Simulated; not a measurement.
**How the vibrations of ScS change with volume**

These are results of DFT PBE, scalar-relativistic, plane waves, PAW, not measurements. Settings: 420 eV plane-wave cutoff, Γ-centred 16×16×16 mesh, Fermi-Dirac smearing of 0.15 eV. No spin polarisation. Phonons by linear response, acoustic sum rule imposed.

Equilibrium structure at this level:
```yaml
crystal:
  lattice:
    - [0.00000, 2.61091, 2.61091]
    - [2.61091, 0.00000, 2.61091]
    - [2.61091, 2.61091, 0.00000]
  atoms:
    - { symbol: Sc, position: [0.50000, 0.50000, 0.50000] }
    - { symbol: S, position: [0.00000, 0.00000, 0.00000] }
```

In a metal, frequencies depend on the k mesh and the smearing, soft modes most. Spin polarisation was left out, and a magnetic state may lie lower.

Cells at 0.98 and 1.02 times the equilibrium volume were relaxed in shape and atoms as far as symmetry leaves them free; γ = −d ln ν / d ln V, modes matched by rank. Linear response on a 4×4×4 q mesh; q in fractions of the reciprocal vectors.

Q: Give the frequencies (cm⁻¹) at the three volumes and the mode Grüneisen parameters.

A:
```tsv
q	0.98 V	V	1.02 V	γ	degeneracy
0.00 0.00 0.00	311	298	286	2.14	3
0.00 0.00 0.25	123	118	114	2.04	2
0.00 0.00 0.25	156	150	145	1.74	1
0.00 0.00 0.25	303	291	279	2.01	2
0.00 0.00 0.25	309	298	286	1.96	1
0.00 0.00 -0.50	106	94	82	6.63	1
0.00 0.00 -0.50	182	174	166	2.36	2
0.00 0.00 -0.50	276	266	257	1.76	2
0.00 0.00 -0.50	316	306	297	1.55	1
0.00 0.25 0.25	90	89	88	0.32	2
0.00 0.25 0.25	173	163	155	2.78	1
0.00 0.25 0.25	291	281	271	1.71	1
0.00 0.25 0.25	314	301	288	2.19	2
0.00 0.25 -0.50	119	113	108	2.31	1
0.00 0.25 -0.50	143	138	133	1.72	1
0.00 0.25 -0.50	149	144	138	1.92	1
0.00 0.25 -0.50	303	291	279	2.02	1
0.00 0.25 -0.50	305	293	281	2.04	1
0.00 0.25 -0.50	317	305	294	1.89	1
0.00 0.25 -0.25	117	116	115	0.40	1
0.00 0.25 -0.25	150	140	131	3.35	1
0.00 0.25 -0.25	174	166	157	2.55	1
0.00 0.25 -0.25	277	268	258	1.76	1
0.00 0.25 -0.25	302	292	283	1.61	1
0.00 0.25 -0.25	316	302	289	2.22	1
```

Q: What pressures hold the two strained cells, and what bulk modulus follows?

A: 2.07 GPa at 0.98 V and -1.86 GPa at 1.02 V, so B = −dP/d ln V ≈ 98 GPa.

Wall-clock times, where recorded: PBE single point (2 runs, 2 atoms), 2.3 to 2.7 s each; PBE cell relaxation (2 atoms), 8.8 s; PBE phonon run (3 runs), 15 min each. They ran on 2 threads (processor not recorded). The times give a sense of scale, and aren't a controlled comparison. The program was a development build.
